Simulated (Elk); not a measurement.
A run of Elk 11.2.3 (patched build) is set up as follows.

Contents of elk.in:

```
tasks
  0
  21

xctype
  22

rgkmax
  8.0

gmaxvr
  14.0

lmaxapw
  9

lmaxo
  8

nrmtscf
  1.5

nempty
  8

epspot
  1e-06

epsengy
  1e-05

maxscl
  120

stype
  3

swidth
  0.001837466

tforce
  .true.

plot1d
  10 80
  0.0 0.0 0.0
  0.5 0.0 0.5
  0.5 0.25 0.75
  0.375 0.375 0.75
  0.0 0.0 0.0
  0.5 0.5 0.5
  0.625 0.25 0.625
  0.5 0.25 0.75
  0.5 0.5 0.5
  0.375 0.375 0.75

sppath
  './'

avec
  0.00000000000 5.15044855267 5.15044855267
  5.15044855267 0.00000000000 5.15044855267
  5.15044855267 5.15044855267 0.00000000000

atoms
  2
  'Se.in'
  1
  0.5000000000 0.5000000000 0.5000000000   0.000 0.000 0.000
  'Mg.in'
  1
  0.0000000000 0.0000000000 0.0000000000   0.000 0.000 0.000

ngridk
  8 8 8
```

File Se.in:

```
 'Se'                                       : spsymb
 'selenium'                                 : spname
  -34.0000                                  : spzn
   143935.2749                              : spmass
  0.342997E-06    2.4000    37.1314    500    : rminsp, rmt, rmaxsp, nrmt
  12                                        : nstsp
   1   0   1   2.00000  T                   : nsp, lsp, ksp, occsp, spcore
   2   0   1   2.00000  T
   2   1   1   2.00000  T
   2   1   2   4.00000  T
   3   0   1   2.00000  T
   3   1   1   2.00000  T
   3   1   2   4.00000  T
   3   2   2   4.00000  F
   3   2   3   6.00000  F
   4   0   1   2.00000  F
   4   1   1   2.00000  F
   4   1   2   2.00000  F
   1                                        : apword
    0.1500   0  F                           : apwe0, apwdm, apwve
   0                                        : nlx
   5                                        : nlorb
   0   2                                    : lorbl, lorbord
    0.1500   0  F                           : lorbe0, lorbdm, lorbve
    0.1500   1  F
   1   2                                    : lorbl, lorbord
    0.1500   0  F                           : lorbe0, lorbdm, lorbve
    0.1500   1  F
   2   2                                    : lorbl, lorbord
    0.1500   0  F                           : lorbe0, lorbdm, lorbve
    0.1500   1  F
   2   2                                    : lorbl, lorbord
    0.1500   0  F                           : lorbe0, lorbdm, lorbve
   -1.9444   0  T
   0   2                                    : lorbl, lorbord
    0.1500   0  F                           : lorbe0, lorbdm, lorbve
   -0.6402   0  T
```

File Mg.in:

```
 'Mg'                                       : spsymb
 'magnesium'                                : spname
  -12.0000                                  : spzn
   44305.30466                              : spmass
  0.577350E-06    2.2000    43.7580    400    : rminsp, rmt, rmaxsp, nrmt
   5                                        : nstsp
   1   0   1   2.00000  T                   : nsp, lsp, ksp, occsp, spcore
   2   0   1   2.00000  F
   2   1   1   2.00000  F
   2   1   2   4.00000  F
   3   0   1   2.00000  F
   1                                        : apword
    0.1500   0  F                           : apwe0, apwdm, apwve
   0                                        : nlx
  5    : nlorb
   0   2                                    : lorbl, lorbord
    0.1500   0  F                           : lorbe0, lorbdm, lorbve
    0.1500   1  F
   1   2                                    : lorbl, lorbord
    0.1500   0  F                           : lorbe0, lorbdm, lorbve
    0.1500   1  F
   0   2                                    : lorbl, lorbord
    0.1500   0  F                           : lorbe0, lorbdm, lorbve
   -2.9139   0  T
   1   2                                    : lorbl, lorbord
    0.1500   0  F                           : lorbe0, lorbdm, lorbve
   -1.7134   0  T
   2   2
    0.3000   0  F
    0.3000   1  F
```

Potentials or basis: APW+lo.

The run is started by

```sh
$ OMP_NUM_THREADS=2 elk
```

Task: Predict the band gap along the path.

Result: 1.78 eV, indirect (least direct gap 2.50 eV).

Task: What does it give for the band gap on the k mesh?

Result: 1.78 eV, indirect (least direct gap 2.50 eV).

Levels at the corners of the path, in eV from the valence-band top:
```tsv
point	band 11	band 12	band 13	band 14	band 15	band 16
Γ	0.00	0.00	0.00	2.50	7.35	7.35
X	-4.30	-1.80	-1.80	1.78	3.85	11.66
W	-3.35	-3.35	-2.57	4.53	6.93	7.49
K	-3.81	-3.36	-1.45	3.00	6.21	8.92
Γ	0.00	0.00	0.00	2.50	7.35	7.35
L	-4.98	-0.59	-0.59	3.72	6.06	6.06
U	-3.81	-3.36	-1.45	3.00	6.21	8.92
W	-3.35	-3.35	-2.57	4.53	6.93	7.49
L	-4.98	-0.59	-0.59	3.72	6.06	6.06
K	-3.81	-3.36	-1.45	3.00	6.21	8.92
```

 A hybrid or GW would open this gap; PBEsol tends to underestimate it.

Timing: the PBEsol band structure behind this (2 atoms in its input) needed 11 s of wall time on 2 threads of Arm Neoverse V2. The host was shared with other jobs, which can slow a run.
